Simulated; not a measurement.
**Na interstitial in BP**

The calculation used DFT PBE, scalar-relativistic, plane waves, PAW. (420 eV cutoff, 2×2×2 k-mesh, shifted by half a step, Gaussian smearing of 0.01 eV, collinear spin in charge 0 alone)

Host crystal, relaxed:

```xyz
4
Lattice="3.1997 0.0000 0.0000 -1.5999 2.7711 0.0000 0.0000 0.0000 5.3056" Properties=species:S:1:pos:R:3 pbc="T T T"
B     1.5999    0.9237    2.6548
B     0.0000    1.8474    0.0020
P     1.5999    0.9237    4.6404
P     0.0000    1.8474    1.9876
```

Supercell of 36 atoms, rows in host cell vectors: 1 -1 1; 1 2 1; -2 -1 1. Atoms relax at the host's cell from a start displaced at random by 0.06 Å near the defect, so other minima may exist. The cell is small, so energies carry finite-size errors of tenths of an eV. The host's Kohn–Sham gap is 1.08 eV.

Defect: Na interstitial at (0.000, 0.000, 0.167) of the host cell, charge +1.

Problem. Give the relaxed supercell.

Solution.
```
CELL_PARAMETERS angstrom
4.79962 -2.77106 5.30562
0.00000 5.54212 5.30562
-4.79962 -2.77106 5.30562
ATOMIC_POSITIONS crystal
B 0.61081 0.27758 0.60859
B 0.27872 0.60964 0.60861
B 0.94343 0.27960 0.27848
B 0.28072 0.27957 0.94124
B 0.61078 0.60973 0.27659
B 0.94329 0.94204 0.61889
B 0.28064 0.94231 0.27859
B 0.94321 0.61990 0.94110
B 0.62104 0.94207 0.94101
B 0.22384 0.22277 0.55192
B 0.88942 0.55560 0.55452
B 0.55419 0.22275 0.22160
B 0.88304 0.23208 0.88074
B 0.22392 0.55303 0.22164
B 0.55676 0.88833 0.55452
B 0.88301 0.88195 0.23101
B 0.55674 0.55557 0.88727
B 0.23334 0.88185 0.88078
P 0.73317 0.40548 0.73092
P 0.40670 0.73199 0.73092
P 0.06958 0.40297 0.40180
P 0.40403 0.40291 0.06735
P 0.73319 0.73211 0.40439
P 0.07202 0.07080 0.72929
P 0.40407 0.06845 0.40185
P 0.07199 0.73035 0.06974
P 0.73154 0.07080 0.06963
P 0.34766 0.34652 0.67765
P 0.01493 0.67969 0.67876
P 0.67987 0.34656 0.34545
P 0.01091 0.36573 0.00876
P 0.34766 0.67874 0.34550
P 0.68092 0.01384 0.67866
P 0.01093 0.00983 0.36469
P 0.68083 0.67972 0.01281
P 0.36689 0.00982 0.00878
Na 0.06039 0.05923 0.05813
```
Around the defect: 3 B at 2.17 Å, 3 P at 2.26 Å. The run ended with a moment of 0.00 μB (no spin polarisation).

This wurtzite form isn't the usual stable structure of the compound.

Cost: 3 runs of about 14 core-minutes in all, on Arm Neoverse V1 (shared hosts).